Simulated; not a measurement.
# How the vibrations of HgO change with volume

These are results of DFT PBE, scalar-relativistic, plane waves, PAW, not measurements. Settings: 420 eV plane-wave cutoff, Γ-centred 9×9×4 mesh, fixed occupations. No spin polarisation. Phonons by linear response, acoustic sum rule imposed.

The cell, relaxed at this level:
```
Hg O
1.0
     3.80985    0.00000    0.00000
    -1.90492    3.29942    0.00000
     0.00000    0.00000    9.01321
Hg O
3 3
Direct
  0.20749 0.20749 0.50000
  0.00000 0.79251 0.16667
  0.79251 0.00000 0.83333
  0.58556 0.58556 0.00000
  0.00000 0.41444 0.66667
  0.41444 0.00000 0.33333
```

The crystal is built of chains and no dispersion correction was added, so the binding between them is poorly described, and with it their spacing and whatever depends on it. Spin–orbit coupling is left out, which matters for heavy elements.

Cells at 0.98 and 1.02 times the equilibrium volume were relaxed in shape and atoms as far as symmetry leaves them free; γ = −d ln ν / d ln V, modes matched by rank.

Question: Give the optical frequencies at Γ without the LO field (cm⁻¹) at the three volumes and the mode Grüneisen parameters.

Answer:
```csv
0.98 V,V,1.02 V,γ,degeneracy
31,29,28,2.38,1
46,45,44,0.97,2
64,65,65,-0.39,1
100,99,99,0.29,2
122,121,120,0.26,1
162,163,163,-0.27,2
397,400,402,-0.31,1
448,451,453,-0.27,2
567,570,573,-0.29,1
582,585,588,-0.27,2
```

Question: What pressures hold the two strained cells, and what bulk modulus follows?

Answer: 0.33 GPa at 0.98 V and -0.27 GPa at 1.02 V, so B = −dP/d ln V ≈ 15 GPa.

Question: How does the gap respond?

Answer: It is 1.59, 1.62 and 1.65 eV at 0.98, 1 and 1.02 V: dE_g/d ln V = 1.6 eV.

Question: And the dielectric constants (a third of the trace)?

Answer: ε∞: 5.17, 5.04, 4.91; ε0: 8.4, 8.0, 7.6, in order of rising volume.

This form isn't the usual stable structure of the compound.

Wall time of the runs, where recorded: PBE cell relaxation (6 atoms), 17 s; PBE fixed-volume relaxation (2 runs, 6 atoms), 57 to 95 s each; PBE phonon run (3 runs), 6.7 to 8.9 min each. They ran on 2 threads (processor not recorded). The times give a sense of scale, and aren't a controlled comparison. The program was a development build.
